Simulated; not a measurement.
# Two runs on LuAu

The geometry is COD entry 1510226, unchecked; take it as a test cell. The listed cell was then made from it by scaling, straining or moving an atom.

First run: DFT, LDA, all-electron LAPW, scalar-relativistic.

Command: `dft run input.yaml --threads 1 --pin off --max-ram 2048MiB --backend cpu --events-out ev --progress --plain --runs-dir out` The run took about 68 s on 1 thread of a shared machine.

```yaml
crystal:
  lattice:
    - [3.460189505, 0.0, 0.0]
    - [0.0, 3.460189505, 0.0]
    - [0.0, 0.0, 3.460189505]
  atoms:
    - { symbol: Lu, position: [0.5, 0.5, 0.5] }
    - { symbol: Au, position: [0.0, 0.0, 0.0] }
kpoints:
  mp_grid: { grid: [9, 9, 9] }
scf:
  occupations: { method: fermi_dirac, width: 0.05 }
hamiltonian:
  xc: lda
  pseudopotentials: { kind: all_electron, lapw: { basis_error: 0.001 } }
output:
  forces: true
  stress: true
relax:
  f_tol: 0.005
  max_steps: 80
  cell: {}
```

Result: converged; relaxed volume 20.350 Å³/atom; 33 SCF iterations in all.

No spin–orbit coupling, which matters for the heavy atoms here.

The input is then changed:

```diff
@@ -8,7 +8,8 @@
     - { symbol: Au, position: [0.0, 0.0, 0.0] }
 kpoints:
-  mp_grid: { grid: [9, 9, 9] }
+  mp_grid: { grid: [9, 9, 9], shift: [0.5, 0.5, 0.5] }
 scf:
   occupations: { method: fermi_dirac, width: 0.05 }
+  algorithm: direct_min
 hamiltonian:
   xc: lda
```

Q: What does the second run give?

A: It converged; energy at zero smearing +8.7 meV/atom from the first run; relaxed volume 20.357 Å³/atom; 22 SCF iterations in all.

The results part of its log:

```
basis re-selected at this cell: Δ(F+E_penalty+E_count) = +2.745e-7 eV, ΔP = +0.001 GPa vs the last step (what re-selecting the basis moved, after the strain that the cell walked since its last selection, with what the two solves' SCF thresholds leave and, on support functions, any second-order correction that the steps lacked; it is no measure of the basis error at this ecutwfc). This SCF's stress stands 2.90e-3 GPa from its target on what of the cell is left free (relax.cell.stress_tol is 5.00e-2 GPa) and its largest allowed force component is 6.90e-31 eV/Å (relax.f_tol is 5.00e-3 eV/Å): within both
SCF converged after 2 iterations
Stability not checked: this state was not tested for a lower state beside it, because a direct minimisation reached the state, and no test of it is asked (direct_minimisation; see scf.lower_state_search)
Free energy (F): -912946.264351 eV
Harris-Foulkes:  -912946.264351 eV  (|F-HF|=4.62e-8)
Internal energy: -912946.253356 eV  (E = F + TS)
E sigma→0 (E₀):  -912946.258853 eV
Entropy (-TS):   -0.010995 eV (-5.498 meV/atom)
Fermi energy:    21.636118 eV
--- Per-component energies (eV) ---
  E_band       = -7485.730824
  E_kinetic    = 1028166.532051
  E_xc         = -17596.908676
  E_electrostatic = -1923515.876731  (all electrons and nuclei)
  E_smearing   = -0.010995  (= −TS)
  E_closure    = 0.000000  (closes the sum)
  E_atoms      = -912934.907327  (free atoms, spherical and without spin; not in F)
  Σ components = -912946.264351   (vs F -912946.264351, Δ=0.00e0)
  Basis errors (estimates in eV, not in F): energy 2.9e-4 per atom: plane waves 2.5e-4 (1.3e-4 summed), levels above the bands 1.3e-97, relativity 6.9e-9, radial functions 3.7e-5, core shells 2.4e-8; eigenvalues (radial functions only) 1.5e-6; not estimated: angular momenta, meshes, grids; target (lapw.basis_error) 1.0e-3; muffin-tin radii Lu 1.471 Å, Au 1.419 Å
--- Forces (eV/Å), atoms counted from 1 ---
  atom   1  Lu    -0.00000000    -0.00000000     0.00000000
  atom   2  Au    -0.00000000     0.00000000    -0.00000000
  max |Σ_I F_I| component: 1.22e-30 eV/Å
--- Stress (GPa, compression-positive) ---
        0.002900      -0.000000      -0.000000
       -0.000000       0.002900      -0.000000
       -0.000000      -0.000000       0.002900
  P = ⅓ Tr σ = 0.0029 GPa (0.029 kbar)
--- Band table (eV; the first three rows and the last of 35) ---
  k-point 0: bands = ["-330.6909", "-330.6909", "-330.6909", "-301.7729", "-301.7729", "-301.7729", "-301.7558", "-301.7558", "-165.1883", "-165.1883", "-165.1773", "-165.1773", "-165.1773", "-84.8635", "-58.0122", "-57.9997", "-57.9997", "-57.9997", "-57.9899", "-57.9899", "-57.9899", "-36.1443", "-36.1439", "-36.1439", "-34.7848", "-5.3888", "-5.3854", "-5.3854", "13.1075", "15.5548", "15.5548", "16.3738", "16.3973", "16.3978", "16.3978", "16.4021", "16.4021", "16.4186", "16.9695", "16.9695", "17.0554", "22.8527", "22.8527", "25.6786", "26.5242", "26.5242", "28.3102", "28.3102", "28.5229", "32.9820", "35.8031"]
  k-point 1: bands = ["-330.6909", "-330.6909", "-330.6909", "-301.7729", "-301.7729", "-301.7729", "-301.7558", "-301.7558", "-165.1883", "-165.1883", "-165.1773", "-165.1773", "-165.1773", "-84.8634", "-58.0122", "-57.9997", "-57.9997", "-57.9997", "-57.9899", "-57.9899", "-57.9899", "-36.1477", "-36.1439", "-36.1437", "-34.7813", "-5.4569", "-5.3826", "-5.3812", "13.5457", "15.6098", "15.7758", "16.3180", "16.3501", "16.3738", "16.3914", "16.4077", "16.4198", "16.4492", "16.9464", "16.9702", "17.1508", "22.6373", "22.6738", "24.5973", "25.1918", "26.5056", "27.2605", "29.7181", "30.0519", "34.4839", "35.1331"]
  k-point 2: bands = ["-330.6909", "-330.6909", "-330.6909", "-301.7729", "-301.7729", "-301.7729", "-301.7558", "-301.7558", "-165.1883", "-165.1883", "-165.1773", "-165.1773", "-165.1773", "-84.8634", "-58.0122", "-57.9997", "-57.9997", "-57.9997", "-57.9899", "-57.9899", "-57.9899", "-36.1533", "-36.1435", "-36.1434", "-34.7761", "-5.5622", "-5.3754", "-5.3748", "14.3413", "15.6861", "16.1375", "16.2556", "16.2782", "16.3072", "16.3820", "16.4216", "16.4440", "16.5455", "16.9676", "16.9724", "17.2462", "21.5423", "22.2953", "24.0394", "24.1416", "26.3806", "26.7748", "31.2729", "31.9244", "34.5620", "35.1837"]
  k-point 34: bands = ["-330.6909", "-330.6909", "-330.6909", "-301.7729", "-301.7729", "-301.7729", "-301.7558", "-301.7558", "-165.1883", "-165.1883", "-165.1773", "-165.1773", "-165.1773", "-84.8629", "-58.0122", "-57.9997", "-57.9997", "-57.9997", "-57.9899", "-57.9899", "-57.9899", "-36.1539", "-36.1539", "-36.1539", "-34.7539", "-5.6145", "-5.6145", "-5.6145", "16.2255", "16.2255", "16.2255", "16.3272", "16.3908", "16.3908", "16.3908", "16.4375", "16.4375", "16.4375", "17.8512", "17.8512", "19.7734", "19.7734", "19.7734", "22.1813", "28.2318", "28.2318", "29.1155", "29.1155", "29.1155", "29.1723", "33.5944"]
--- Relaxed structure (4 steps of the walk, 3 accepted, 1 SCFs on fresh bases) ---
  F+E_penalty+E_count = -912946.26435092 eV   max|allowed force component| = 6.903e-31 eV/Å   (the final SCF, on the basis selected at the relaxed cell)
  cell:  # Å, volume = 40.7136 Å³
    - [3.4401697019574518, 9.629649721936178e-35, -6.419766481290786e-35]
    - [-6.419766481290786e-35, 3.4401697019574518, -6.419766481290786e-35]
    - [9.629649721936178e-35, -6.419766481290786e-35, 3.4401697019574518]
  atoms:
    - { symbol: Lu, position: [0.49999999999999994, 0.49999999999999994, 0.49999999999999994] }
    - { symbol: Au, position: [-1.4632971574193175e-47, -6.5914286370239505e-49, -6.5914286370239505e-49] }
```
